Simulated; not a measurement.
Starting structure, CO2 put at a top Ti site (Ti, Fm-3m (No. 225), (1 1 1) face):

```xyz
19
Lattice="5.7103 0.0000 0.0000 -2.8551 4.9452 0.0000 0.0000 0.0000 27.0336" Properties=species:S:1:pos:R:3 pbc="T T T"
Ti    1.4276    0.8242    8.5000
Ti    0.0000    3.2968    8.5000
Ti    4.2827    0.8242    8.5000
Ti    2.8551    3.2968    8.5000
Ti    2.8551    1.6484   10.8312
Ti    1.4276    4.1210   10.8312
Ti    0.0000    1.6484   10.8312
Ti   -1.4276    4.1210   10.8312
Ti   -1.4276    2.4726   13.2034
Ti    0.0000    0.0000   13.2034
Ti    1.4276    2.4726   13.2034
Ti    2.8551    0.0000   13.2034
Ti    0.0000    3.2968   15.4245
Ti    1.4276    0.8242   15.4245
Ti    2.8551    3.2968   15.4245
Ti    4.2827    0.8242   15.4245
O     0.0000    3.2968   18.2845
C     1.0182    3.5533   18.8045
O     2.0364    3.8097   19.3245
```

Method: DFT PBE+D3(BJ), scalar-relativistic, plane waves, PAW. Cutoff 420 eV; k points 6×6×1 on the computed 19-atom cell (Γ-centred); Gaussian smearing, width 0.10 eV; no spin polarisation. A dipole correction removes the field between periodic images along c.

Atoms 1, 2, 3, 4, 5, 6, 7, 8 (counted from 1) are held. The cell is fixed. Force threshold 0.03 eV/Å.

Q: Where does it end?

A: The energy falls by 2.073 eV in 22 steps, to:

```yaml
crystal:
  lattice:
    - [5.71028, 0.00000, 0.00000]
    - [-2.85514, 4.94525, 0.00000]
    - [0.00000, 0.00000, 27.03363]
  atoms:
    - { symbol: Ti, position: [0.33333, 0.16667, 0.31442] }
    - { symbol: Ti, position: [0.33333, 0.66667, 0.31442] }
    - { symbol: Ti, position: [0.83333, 0.16667, 0.31442] }
    - { symbol: Ti, position: [0.83333, 0.66667, 0.31442] }
    - { symbol: Ti, position: [0.66667, 0.33333, 0.40066] }
    - { symbol: Ti, position: [0.66667, 0.83333, 0.40066] }
    - { symbol: Ti, position: [0.16667, 0.33333, 0.40066] }
    - { symbol: Ti, position: [0.16667, 0.83333, 0.40066] }
    - { symbol: Ti, position: [0.00260, 0.50374, 0.49071] }
    - { symbol: Ti, position: [0.99805, 0.99451, 0.48591] }
    - { symbol: Ti, position: [0.50071, 0.50314, 0.48961] }
    - { symbol: Ti, position: [0.49620, 0.99433, 0.48738] }
    - { symbol: Ti, position: [0.34069, 0.68074, 0.58326] }
    - { symbol: Ti, position: [0.33207, 0.17211, 0.56679] }
    - { symbol: Ti, position: [0.84183, 0.68351, 0.58141] }
    - { symbol: Ti, position: [0.83661, 0.16596, 0.56632] }
    - { symbol: O, position: [0.38316, 0.66656, 0.65740] }
    - { symbol: C, position: [0.58922, 0.66884, 0.63820] }
    - { symbol: O, position: [0.79414, 0.66484, 0.65624] }
```

The end is the local minimum or symmetric point that this start leads to. The slab is only 7.0 Å thick, so the energy isn't converged with thickness.

The reference crystal is the fcc form of Ti, which isn't its usual structure.

Cost: 1 run of about 49 core-minutes, on Intel Xeon 6975P-C (Granite Rapids) (shared hosts).